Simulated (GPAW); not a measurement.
Crystal: InP.

```
CELL_PARAMETERS angstrom
0.00000 2.93050 2.93050
2.93050 0.00000 2.93050
2.93050 2.93050 0.00000
ATOMIC_POSITIONS crystal
In 0.00000 0.00000 0.00000
P 0.75000 0.75000 0.75000
```

| Quantity | Value |
| --- | --- |
| Program | GPAW 26.7.0 |
| Task | relaxation of cell and atoms |
| Functional | BLYP |
| Dispersion | D4 |
| Potentials or basis | PAW data sets generated in the run's folder for this functional |
| Cutoff | 600 eV |
| Basis | pw |
| k mesh | 8 × 8 × 8 |
| Occupations | fermi-dirac, width 0.05 eV |
| Spin | no spin polarisation |

At the start: pressure 1.9 GPa; volume 25.17 Å³/atom.

Question: Where does the relaxation end?

Answer: Over 3 steps the energy falls by 4.5 meV/atom and the volume is 25.90 Å³/atom (+2.9 %); space group F-43m (No. 216, to 0.05 Å).

The path:
```
step  energy change (eV)  largest force (eV/Å)  pressure (GPa)  volume (Å³)
   1              0.0000                0.0000            1.92        50.33
   2             -0.0035                0.0000            1.48        50.66
   3             -0.0091                0.0000            0.06        51.79
```

Final structure:
```xyz
2
Lattice="0.0000 2.9585 2.9585 2.9585 0.0000 2.9585 2.9585 2.9585 0.0000" Properties=species:S:1:pos:R:3 pbc="T T T"
In    0.0000    0.0000    0.0000
P     4.4378    4.4378    4.4378
```

Caveat: the real-space grid changes only in steps as the cell moves.

Timing: the BLYP+D4 cell relaxation behind this (2 atoms in its input) needed 84 s on one thread of Arm Neoverse V1. The host was shared with other jobs, which can slow a run.
